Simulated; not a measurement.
InTe:

```
Te In
1.0
     0.00000    3.08000    3.08000
     3.08000    0.00000    3.08000
     3.08000    3.08000    0.00000
Te In
1 1
Direct
  0.50000 0.50000 0.50000
  0.00000 0.00000 0.00000
```

Base run:

- Program: an electronic-structure code
- Functional: revPBE
- Potentials or basis: built-in PAW
- Cutoff: 420 eV (not typed: the program's choice for these potentials)
- k mesh: 8 × 8 × 8
- Occupations: fermi-dirac, width 0.05 eV
- Spin: no spin polarisation

Its results: band gap on the k mesh none (metal or under the smearing width); pressure 4.2 GPa.

Task: After a change of settings the same cell gave: band gap on the k mesh none (metal or under the smearing width); pressure 1.9 GPa. Which change was it?
A. functional from revPBE to BPBE
B. functional from revPBE to LDA; spin from no spin polarisation to spin-orbit coupling, no magnetisation; potential files from those of the base run to others of the same set
C. functional from revPBE to r2SCAN; cutoff from 420 eV (not typed: the program's choice for these potentials) to 500 eV (not typed: the program's choice for these potentials)

Result: C.

Caveats: the PAW data sets come from PBE, with cores solved anew for the run's functional, which leaves a small shift of forces and pressure; spin-orbit coupling is left out, which moves the levels of the heavy elements (some runs).

Runs at the PBE level aren't shown here.

Timing: 4 timed runs behind this (inputs of 2 atoms) needed 2.2 to 31 s of wall time each, on 2 threads of Arm Neoverse V2. For example: BPBE band structure, 2.2 s; revPBE band structure, 3.1 s; LDA band structure with spin-orbit coupling, 31 s. The times give a sense of scale, and aren't a controlled comparison. The hosts were shared, so the times are rough. The program was a development build.
